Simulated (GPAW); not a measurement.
Runs of GPAW 26.7.0 on AlN. It takes space group P6_3mc (No. 186, hexagonal). The conventional cell has a = 3.113 Å, b = 3.113 Å, c = 4.981 Å, α = 90.00°, β = 90.00°, γ = 120.00°. Al (site symmetry 3m) has 4 N at 1.89 Å as nearest neighbours. Around N (site symmetry 3m) lie 4 Al at 1.89 Å. 

| task | level | potentials or basis | cell | cutoff (eV) | optimizer | fmax | max steps | band path | band points | grid spacing | gap on the mesh (eV) | pressure (GPa) | V0 of scaled cells (Å³/atom) | relaxed volume (Å³/atom) | B0 (GPa) | largest force (eV/Å) |
| --- | --- | --- | --- | --- | --- | --- | --- | --- | --- | --- | --- | --- | --- | --- | --- | --- |
| relaxation of cell and atoms | AM05 | PAW data sets generated in the run's folder for this functional, pw | relaxed | 800 | BFGS | 0.02 eV/Å | 60 | - | - | - | 4.13 | 0.0 | - | (b) | - | 0.01 |
| relaxation of cell and atoms | M06-L+D3 | GPAW PAW data sets (gpaw-data 1.2.1), pw | relaxed | 800 | BFGS | 0.02 eV/Å | 40 | - | - | - | 4.48 | 0.0 | - | 10.21 | - | - |
| band structure | vdW-DF | GPAW PAW data sets (gpaw-data 1.2.1), pw | as given | 800 | - | - | - | GMKGALHA,LM,KH | 80 | - | 4.55 | - | - | - | - | 0.13 |
| band structure | PBE | SG15 ONCV 1.2, pw | as given | 1100 | - | - | - | GMKGALHA,LM,KH | 80 | - | 4.23 | 3.1 | - | - | - | 0.13 |
| equation of state | PBE | GPAW PAW data sets (gpaw-data 1.2.1), lcao:dzp | as given | - | - | - | - | - | - | 0.18 Å | - | - | 10.78 | - | (c) | - |
| relaxation of cell and atoms | rSCAN+D4 | GPAW PAW data sets (gpaw-data 1.2.1), pw | relaxed | 800 | BFGS | 0.05 eV/Å | 40 | - | - | - | (a) | 0.0 | - | 10.28 | - | 0.01 |
| equation of state | PBE | PAW data sets generated in the run's folder for this functional, pw | as given | 800 | - | - | - | - | - | - | - | - | 10.72 | - | 194 | - |
| gruneisen | LDA | the program's PAW data sets (release 1.2.1) made for this functional, pw | relaxed | 680 | - | - | - | - | - | - | 4.42 | 0.0 | - | - | - | - |

Alike in all rows: no spin polarisation; k mesh 7 × 7 × 4; smearing fermi-dirac 0.05 eV.

Task: Estimate the missing entries.

Result: (a) 5.06; (b) 10.51; (c) 196.

Caveats: an odd mesh through Γ misses points on the zone boundary, where band edges often lie (some runs); the real-space grid changes only in steps as the cell moves (some runs); the PAW data sets were made with another functional, which shifts forces and pressure a little (some runs); the cell was scaled at fixed shape and fractional positions, which overstates the stiffness of a crystal with free parameters, most of all of layers and chains (some runs); the real-space grid adds noise to forces (some runs); the basis of atomic orbitals isn't converged, which shifts pressures, moduli and gaps (some runs); the cutoff is short for stress and forces, so pressures can be off by a GPa or more (some runs).

Not every run made on this cell is shown here.

Timing: 8 timed runs behind this (inputs of 4 atoms) needed 1.9 to 22 min of wall time each (median 4.3 min), on one thread of various Arm Neoverse and Intel Xeon processors. Of these: AM05 cell relaxation, 1.9 min; PBE band structure, 2.3 min; vdW-DF band structure, 2.6 min; rSCAN+D4 cell relaxation, 12 min; PBE equation of state (2 runs), 2.7 to 22 min each; M06-L+D3 cell relaxation, 20 min. Each time covers all that its run computed. The hosts were shared, so the times are rough.
